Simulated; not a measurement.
## Polymorphs of Ga2AsP

Method: DFT PBE, scalar-relativistic, plane waves, PAW. Settings: cutoff 420 eV, Γ-centred meshes no coarser than 0.19 Å⁻¹ for metals and 0.3 Å⁻¹ for insulators (2π included), Gaussian smearing.

All energies are static (0 K, no zero-point motion). Larger cells and other orderings weren't all tried, so the list isn't exhaustive. For metals, differences of a few meV/atom aren't resolved. No run is spin-polarised.

| # | started from | space group | atoms | V (Å³/atom) | ΔE (meV/atom) | gap on mesh (eV) |
| --- | --- | --- | --- | --- | --- | --- |
| 1 | database cell | R3m (No. 160) | 4 | 22.2 | 0 | 0.73 |
| 2 | layered alpha-NaFeO2 type, changed | R-3m (No. 166) | 4 | 18.4 | 353 | 0.00 |
| 3 | sites of a reported LaInPd2 cell, changed | P6_3/mmc (No. 194) | 8 | 18.5 | 380 | 0.00 |
| 4 | sites of a reported YCuAs2 cell, changed | P4/nmm (No. 129) | 8 | 20.7 | 524 | 0.00 |

The lowest structure: Space group R3m (No. 160), trigonal, a = 3.976 Å, c = 19.494 Å. Around Ga on Wyckoff site a (1 atom of the primitive cell) lie 3 P at 2.42 Å and 1 As at 2.48 Å; Ga on Wyckoff site a (1 atom of the primitive cell) is coordinated by 1 P at 2.39 Å and 3 As at 2.45 Å; P is coordinated by 4 Ga at 2.39–2.42 Å; around As lie 4 Ga at 2.45–2.48 Å. Its energy against the elements is -0.381 eV/atom. Energies over the elements count from the lowest elemental structures computed at the same level, with no empirical corrections.

```xyz
4
Lattice="1.9882 1.1479 6.4981 -1.9882 1.1479 6.4981 0.0000 -2.2957 6.4981" Properties=species:S:1:pos:R:3 pbc="T T T"
Ga    0.0000    0.0000    0.0494
Ga    0.0000    0.0000    9.6957
P     0.0000    0.0000    7.3094
As    0.0000    0.0000   17.0603
```

The second: Space group R-3m (No. 166), trigonal, a = 3.686 Å, c = 18.737 Å. Ga is coordinated by 3 P at 2.57 Å and 3 As at 2.71 Å; around P lie 6 Ga at 2.57 Å; As is coordinated by 6 Ga at 2.71 Å.

Q: Which structure would take over first under pressure, if all were incompressible?

A: Number 2, R-3m (No. 166), has the least ΔE/ΔV: 353 meV/atom over 22.24 − 18.37 Å³/atom, about 15 GPa. This crude estimate ignores compression.

Run times: 11 of the runs behind this (inputs of 2 to 8 atoms) took 3.1 s to 8.4 min of wall time each (median 92 s), on one thread of various AMD EPYC, Arm Neoverse and Intel Xeon processors (where recorded). Launch command of the longest: `dft run input.yaml --threads 1 --pin off --max-ram 2560MiB --backend cpu --events-out ev --progress --plain --runs-dir out`. Some hosts were shared, and the program was a development build.
